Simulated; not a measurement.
## Computed properties of Al3NO3 (R-3m)

All numbers come from an electronic-structure code. No spin polarisation and no zero-point or thermal motion.

Structure: Al3NO3 (R-3m) from a database structure, at its r2SCAN minimum. It is trigonal, R-3m (No. 166); conventional cell a = 5.617 Å, c = 13.953 Å, 9.08 Å³ an atom. Around Al lie 1 N at 1.81 Å and 3 O at 1.84 Å; around Al lie 6 O at 1.92 Å; around Al lie 2 N at 1.90 Å and 4 O at 1.97 Å; around N lie 4 Al at 1.81–1.90 Å; around O lie 4 Al at 1.84–1.97 Å.

```cif
data_structure
_symmetry_space_group_name_H-M 'R-3m:H'
_symmetry_Int_Tables_number 166
_cell_length_a 5.6167
_cell_length_b 5.6167
_cell_length_c 13.9532
_cell_angle_alpha 90.000
_cell_angle_beta 90.000
_cell_angle_gamma 120.000
_cell_volume 381.21
loop_
_atom_site_label
_atom_site_type_symbol
_atom_site_symmetry_multiplicity
_atom_site_Wyckoff_symbol
_atom_site_fract_x
_atom_site_fract_y
_atom_site_fract_z
_atom_site_occupancy
Al1 Al 6 c 0.00000 0.00000 0.86754 1
Al2 Al 3 b 0.66667 0.33333 0.83333 1
Al3 Al 9 e 0.50000 0.50000 0.00000 1
N1 N 6 c 0.33333 0.66667 0.92908 1
O1 O 18 h 0.50874 0.49126 0.75070 1
```

Relaxed lattice by functional, symmetry kept:
```csv
functional,k mesh,a (Å),c (Å),volume (Å³/atom)
PBE,6×6×6,5.670,14.095,9.34
r2SCAN,6×6×6,5.617,13.953,9.08
PBEsol,6×6×6,5.629,13.996,9.15
```

Gaps on the r2SCAN cell, each the least over its mesh and the special points:
```
 level  k mesh  gap (eV)    kind  edges  least direct gap (eV)
   PBE   6×6×6      4.28  direct      Γ                   4.28
r2SCAN   6×6×6      5.00  direct      Γ                   5.00
 HSE06   4×4×4      5.86  direct      Γ                   5.86
  PBE0   4×4×4      6.60  direct      Γ                   6.60
```
PBE: smearing of 0.02 eV; the others have fixed occupations.
Wave cutoffs: 420 eV, 500 eV (r2SCAN).

HSE06 gives a direct gap of 5.86 eV at Γ.

r2SCAN covers 45 % of the step from PBE to HSE06. Among these functionals the gap stays direct.

r2SCAN (ground state on 4×4×4): The electronic dielectric tensor ε∞ is 3.36 along x and y, 3.42 along z. Born charges, averaged over directions: Al +2.85 to +2.96, N -2.32, O -2.10 e. The program notes that the ground state's band table doesn't vouch for all the bands that the response reads.

The meshes of the hybrids are coarse, so their gaps aren't converged to the digits shown.

Timing: 8 timed runs behind this (inputs of 14 atoms) needed 6.7 to 54 s of wall time each (median 14 s), on one NVIDIA H100 GPU, with 2 threads of AMD EPYC 7R13 (Zen 3). For example: PBE band structure, 6.7 s; r2SCAN single point, 9.4 s; PBE relaxation, 9.8 s; r2SCAN relaxation, 15 s; HSE06 single point, 51 s; PBE0 single point, 54 s. This isn't a like-for-like benchmark. The hosts were shared, and the program was a development build.
